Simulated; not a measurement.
An input (plane waves, PAW) for LaGe that has something wrong with it:

```yaml
crystal:
  lattice:
    - [2.2937089009, -6.9488191414, 0.0]
    - [2.2937089009, 6.9488191414, 0.0]
    - [0.0, 0.0, 6.780576957]
  atoms:
    - { symbol: La, position: [0.9529807071, 0.0470192929, 0.75] }
    - { symbol: La, position: [0.0470192929, 0.9529807071, 0.25] }
    - { symbol: La, position: [0.7742701269, 0.2257298731, 0.25] }
    - { symbol: La, position: [0.2257298731, 0.7742701269, 0.75] }
    - { symbol: Ge, position: [0.5989352571, 0.4010647429, 0.554559304] }
    - { symbol: Ge, position: [0.4010647429, 0.5989352571, 0.054559304] }
    - { symbol: Ge, position: [0.4010647429, 0.5989352571, 0.445440696] }
    - { symbol: Ge, position: [0.5989352571, 0.4010647429, 0.945440696] }
basis:
  ecutwfc: 420
  ecutrho_ratio: 4
kpoints:
  mp_grid: { grid: [8, 8, 4] }
hamiltonian:
  xc: pbe
scf:
  occupations: { method: gaussian, width: 0.05 }
  max_iter: 50
output:
  forces: true
  stress: true
total_charge: 4
```

Launched as:
```sh
dft run input.yaml --threads 4 --pin off --max-ram 8192MiB --backend cpu --events-out ev --progress --plain --runs-dir out
```

What the program printed:

SCF trace (energy estimate counted from the last row):
| iteration | ΔE (eV) | density residual (eV) |
| --- | --- | --- |
| 1 | -12.560 | 3.60e1 |
| 2 | -4.297 | 1.27e1 |
| 3 | -0.558 | 2.12e0 |
| 4 | -4.1e-03 | 1.17e-1 |
| 5 | -4.3e-03 | 5.29e-2 |
| 6 | 6.9e-04 | 5.97e-3 |
| 7 | 1.3e-04 | 1.39e-4 |
| 8 | 7.0e-06 | 2.01e-5 |
| 9 | 0.000 | 1.02e-6 |
| 10 | 0.000 | 6.12e-8 |

```
SCF 1 converged in 10 iterations: F = -42231.542777 eV  dr2 = 6.12e-8
SCF converged after 10 iterations
Free energy (F): -42231.542777 eV
E sigma→0 (E₀):  -42231.540432 eV
Entropy (-TS):   -0.004690 eV (-0.586 meV/atom)
Fermi energy:    10.816814 eV
--- Forces (eV/Å), atoms counted from 1 ---
  atom   1  La     0.00000000    -0.07739744     0.00000000
  atom   2  La     0.00000000     0.07739744     0.00000000
  atom   3  La     0.00000000    -0.24695351     0.00000000
  atom   4  La     0.00000000     0.24695351     0.00000000
  atom   5  Ge     0.00000000     0.67083040     0.51333396
  atom   6  Ge     0.00000000    -0.67083040     0.51333396
  atom   7  Ge     0.00000000    -0.67083040    -0.51333396
  atom   8  Ge     0.00000000     0.67083040    -0.51333396
--- Stress (GPa, compression-positive) ---
       18.359045       0.000000       0.000000
        0.000000      16.334281       0.000000
        0.000000       0.000000      17.941289
  P = ⅓ Tr σ = 17.5449 GPa (175.449 kbar)
```

Question: What is wrong with it?

Answer: A charge that the system can't hold. Against the sound input: total_charge: 4 (the cap on iterations is only a precaution).

The run converged all the same; its pressure of 18 GPa shows the fault against the sound run's. The net charge is balanced by a uniform background. Run time: 16 s on 4 threads of Intel(R) Xeon(R) Platinum 8488C (Sapphire Rapids), with other jobs on the host, peak memory 1.1 GiB. The run before the change (PBE, 420 eV, 8×8×4 mesh) gave:

```tsv
run	P (GPa)	gap on the mesh (eV)	cell moment (μB)	largest force component (eV/Å)
sound	0.0	metal	–	0.005
spoiled	17.5	metal	–	0.671
```

The chain of runs began from a cell as deposited in COD, expanded in volume.
